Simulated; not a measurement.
Run this with the program through its Python package and show what comes out.

`vo2.xyz`
```text
12
Lattice="-4.21336199 4.21336199 1.88752562 4.21336199 -4.21336199 1.88752562 4.21336199 4.21336199 -1.88752562" Properties=species:S:1:pos:R:3:initial_magmoms:R:1 pbc="T T T"
V    -0.00000000    5.93857109    0.00000000  2.00
V     5.93857109   -0.00000000    0.00000000 -2.00
V     2.48815289    0.00000000   -0.00000000  2.00
V     0.00000000    2.48815289   -0.00000000 -2.00
O    -0.00000000    2.93960106    1.88752562  0.00
O     2.93960106   -0.00000000    1.88752562  0.00
O     4.21336199    1.27376093   -0.00000000  0.00
O     1.27376093    4.21336199   -0.00000000  0.00
O     2.88753798   -2.88753798    1.88752562  0.00
O    -2.88753798    2.88753798    1.88752562  0.00
O     2.88753802    2.88753802    1.88752560  0.00
O     1.32582397    1.32582397    0.00000002  0.00
```

`convert.py`
```python
"""Chain to YAML and back, for VO2."""

from pathlib import Path

import dft as az

cell = az.Crystal.from_extxyz("vo2.xyz")

model = (
    cell.calculation()
    .functional(az.Functional.LDA)
    .scf(extra_bands=12, lower_state_search="standard")
    .hubbard("V", "d", u_eff=4.0)
    .spin("collinear")
    .kpoints(mesh=(7, 7, 7), center="monkhorst-pack")
    .pseudopotentials("paw")
    .occupations("Fermi-Dirac", width=0.3)
    .optics(broadening_width=0.1)
)
Path("written.yaml").write_text(model.to_yaml())
back = az.Calculation.from_yaml("written.yaml")
print(back.to_python())
print("same input:", back.to_yaml() == model.to_yaml())
```

```console
$ python convert.py
(
    az.Lattice.of(((-4.21336199, 4.21336199, 1.88752562), (4.21336199, -4.21336199, 1.88752562), (4.21336199, 4.21336199, -1.88752562)))
    .atom("V", (0.7047307001029836, 0.0, 0.7047307001029836), moment=2.0)
    .atom("V", (0.0, 0.7047307001029836, 0.7047307001029836), moment=-2.0)
    .atom("V", (0.0, 0.2952692998970164, 0.2952692998970164), moment=2.0)
    .atom("V", (0.2952692998970164, 0.0, 0.2952692998970164), moment=-2.0)
    .atom("O", (0.8488426898729392, 0.5, 0.3488426898729392), moment=0.0)
    .atom("O", (0.5, 0.8488426898729392, 0.3488426898729392), moment=0.0)
    .atom("O", (0.15115731012706077, 0.5, 0.6511573101270608), moment=0.0)
    .atom("O", (0.5, 0.15115731012706077, 0.6511573101270608), moment=0.0)
    .atom("O", (0.15733563994106287, 0.8426643600589371, 0.0), moment=0.0)
    .atom("O", (0.8426643600589371, 0.15733563994106287, 0.0), moment=0.0)
    .atom("O", (0.842664359507799, 0.842664359507799, 0.6853287296114806), moment=0.0)
    .atom("O", (0.15733564049220103, 0.15733564049220103, 0.3146712703885194), moment=0.0)
    .calculation()
    .kpoints(7, 7, 7, shift=(0.0, 0.0, 0.0))
    .functional("lda")
    .pseudopotentials(kind="paw")
    .hubbard("V", "d", u_eff=4.0)
    .spin("collinear")
    .scf(extra_bands=12, lower_state_search="standard")
    .occupations(method="fermi_dirac", width=0.3)
    .optics(broadening_width=0.1)
)

same input: True
```

File `written.yaml` afterwards:
```yaml
crystal:
  lattice:
    - [-4.21336199, 4.21336199, 1.88752562]
    - [4.21336199, -4.21336199, 1.88752562]
    - [4.21336199, 4.21336199, -1.88752562]
  atoms:
    - { symbol: V, position: [0.7047307001029836, 0.0, 0.7047307001029836], spin: 2.0 }
    - { symbol: V, position: [0.0, 0.7047307001029836, 0.7047307001029836], spin: -2.0 }
    - { symbol: V, position: [0.0, 0.2952692998970164, 0.2952692998970164], spin: 2.0 }
    - { symbol: V, position: [0.2952692998970164, 0.0, 0.2952692998970164], spin: -2.0 }
    - { symbol: O, position: [0.8488426898729392, 0.5, 0.3488426898729392], spin: 0.0 }
    - { symbol: O, position: [0.5, 0.8488426898729392, 0.3488426898729392], spin: 0.0 }
    - { symbol: O, position: [0.15115731012706077, 0.5, 0.6511573101270608], spin: 0.0 }
    - { symbol: O, position: [0.5, 0.15115731012706077, 0.6511573101270608], spin: 0.0 }
    - { symbol: O, position: [0.15733563994106287, 0.8426643600589371, 0.0], spin: 0.0 }
    - { symbol: O, position: [0.8426643600589371, 0.15733563994106287, 0.0], spin: 0.0 }
    - { symbol: O, position: [0.842664359507799, 0.842664359507799, 0.6853287296114806], spin: 0.0 }
    - { symbol: O, position: [0.15733564049220103, 0.15733564049220103, 0.3146712703885194], spin: 0.0 }
kpoints:
  mp_grid:
    grid: [7, 7, 7]
    shift: [0.0, 0.0, 0.0]
hamiltonian:
  xc: lda
  pseudopotentials:
    kind: paw
  hubbard:
    - { species: V, l: d, u_eff: 4.0 }
magnetization:
  spin_polarized: true
scf:
  n_extra_bands: 12
  lower_state_search: standard
  occupations:
    method: fermi_dirac
    width: 0.3
output:
  optics:
    sigma: 0.1
```

The input is only written out: it wasn't run, and its settings aren't tested. The structure comes from a database and needn't be a stable phase.

The run behind this (12 atoms in its input) needed 0.4 s of wall time on one thread of Arm Neoverse V1. The host was shared, so the time is rough. The program was a development build.
